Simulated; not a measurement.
# Migration of B in WO₃

The calculation used DFT PBE, scalar-relativistic, plane waves, PAW. Run with 420 eV cutoff, 3×3×3 k-mesh, Gaussian smearing of 0.02 eV, no spin polarisation.

In a supercell of 16 host sites with charge +1, interstitial B hops to an equivalent place, moving 0.70 Å between the relaxed ends. Climbing-image nudged elastic band at fixed cell with images 0 (start) to 6 (end), the path measured over all atoms, converged to 0.05 eV/Å; the order of the saddle wasn't checked, and the small cell leaves errors of about a tenth of an eV.

Spin-orbit coupling is left out, which matters for the bands and energies of heavy elements.

Command:

```bash
dft run input.yaml --threads 4 --pin off --max-ram 10240MiB --backend cpu --events-out ev --progress --plain --runs-dir out
```

Input:

```yaml
crystal:
  lattice:
    - [-3.8261309331, 3.8261309331, 3.8261309331]
    - [3.8261309331, -3.8261309331, 3.8261309331]
    - [3.8261309331, 3.8261309331, -3.8261309331]
  atoms:
    - { symbol: W, position: [-0.0120203046, 0.4972317137, 0.5073888936] }
    - { symbol: W, position: [0.5046122242, -0.0233918056, 0.5029647684] }
    - { symbol: W, position: [0.5118591151, 0.5226744082, 0.0058793038] }
    - { symbol: W, position: [-0.0044634889, 0.0016388763, -0.0311652598] }
    - { symbol: O, position: [0.2536857057, 0.7461351238, 0.5003004749] }
    - { symbol: O, position: [0.7488194911, 0.2451739554, 0.4996995251] }
    - { symbol: O, position: [0.750317686, 0.7536995756, -0.0081271737] }
    - { symbol: O, position: [0.2472055056, 0.2502329656, -0.0094978767] }
    - { symbol: O, position: [0.249682314, 0.5469982601, 0.7940989414] }
    - { symbol: O, position: [0.7505515579, 0.049295443, 0.7955338902] }
    - { symbol: O, position: [0.7503525817, 0.470167336, 0.2166058778] }
    - { symbol: O, position: [0.2494416405, -0.0008802093, 0.2464497535] }
    - { symbol: O, position: [-0.0378715095, 0.7536620214, 0.711955614] }
    - { symbol: O, position: [0.4154588427, 0.2492568755, 0.6628384239] }
    - { symbol: O, position: [0.5383943245, 0.7535916836, 0.2883357291] }
    - { symbol: O, position: [0.0836890909, 0.2497670344, 0.3305280376] }
    - { symbol: B, position: [0.249475779, 0.1845354475, 0.4318171643] }
total_charge: 1
basis:
  ecutwfc: 420
  xc_grid: 2
kpoints:
  mp_grid: { grid: [3, 3, 3], shift: [0.0, 0.0, 0.0] }
hamiltonian:
  xc: pbe
scf:
  occupations: { method: gaussian, width: 0.02 }
output:
  forces: true
neb:
  images: 5
  f_tol: 0.05
  max_iterations: 70
  order_check: false
  final_atoms:
    - { symbol: W, position: [-0.0233918056, 0.5046122242, 0.5029647684] }
    - { symbol: W, position: [0.4972317137, -0.0120203046, 0.5073888936] }
    - { symbol: W, position: [0.5226744082, 0.5118591151, 0.0058793038] }
    - { symbol: W, position: [0.0016388763, -0.0044634889, -0.0311652598] }
    - { symbol: O, position: [0.2451739554, 0.7488194911, 0.4996995251] }
    - { symbol: O, position: [0.7461351238, 0.2536857057, 0.5003004749] }
    - { symbol: O, position: [0.7536995756, 0.750317686, -0.0081271737] }
    - { symbol: O, position: [0.2502329656, 0.2472055056, -0.0094978767] }
    - { symbol: O, position: [0.2492568755, 0.4154588427, 0.6628384239] }
    - { symbol: O, position: [0.7536620214, -0.0378715095, 0.711955614] }
    - { symbol: O, position: [0.7535916836, 0.5383943245, 0.2883357291] }
    - { symbol: O, position: [0.2497670344, 0.0836890909, 0.3305280376] }
    - { symbol: O, position: [0.049295443, 0.7505515579, 0.7955338902] }
    - { symbol: O, position: [0.5469982601, 0.249682314, 0.7940989414] }
    - { symbol: O, position: [0.470167336, 0.7503525817, 0.2166058778] }
    - { symbol: O, position: [-0.0008802093, 0.2494416405, 0.2464497535] }
    - { symbol: B, position: [0.1845354475, 0.249475779, 0.4318171643] }
```

Course of the band:

| iteration | largest band force (eV/Å) | climbing image | energies over image 0 (eV) |
| --- | --- | --- | --- |
| 1 | 2.505 | none | 0.000 0.679 1.803 2.345 1.803 0.679 0.000 |
| 2 | 2.106 | none | 0.000 0.401 1.433 2.139 1.433 0.401 0.000 |
| 3 | 5.742 | none | 0.000 0.546 1.360 1.682 1.360 0.546 0.000 |
| 4 | 1.505 | none | 0.000 0.281 1.178 1.663 1.178 0.281 0.000 |
| 5 | 0.445 | 3 | 0.000 0.222 1.034 1.523 1.034 0.222 0.000 |
| 6 | 0.517 | 3 | 0.000 0.208 1.019 1.502 1.019 0.208 0.000 |
| 7 | 0.368 | 3 | 0.000 0.197 1.028 1.492 1.028 0.197 0.000 |
| 8 | 0.162 | 3 | 0.000 0.194 1.037 1.490 1.037 0.194 0.000 |
| 9 | 0.058 | 3 | 0.000 0.193 1.040 1.489 1.040 0.193 0.000 |
| 10 | 0.020 | 3 | 0.000 0.194 1.039 1.489 1.039 0.194 0.000 |

Final band:

```
image path (Å) E − E(0) (eV) B x (Å) B y (Å) B z (Å) force on B (eV/Å)
    0      0.00          0.000    1.404    1.901    0.008               0.00
    1      0.44          0.194    1.494    1.901    0.008               0.44
    2      0.89          1.039    1.671    1.901    0.008               1.21
    3      1.33          1.489    1.901    1.901    0.008               0.00
    4      1.78          1.039    1.901    1.671    0.008               1.21
    5      2.22          0.194    1.901    1.494    0.008               0.44
    6      2.67          0.000    1.901    1.404    0.008               0.00
```

Barrier 1.49 eV. It took 6.5 min on 4 threads of AMD EPYC 7B13 (Zen 3), with other jobs on the host, peak memory 1.5 GiB.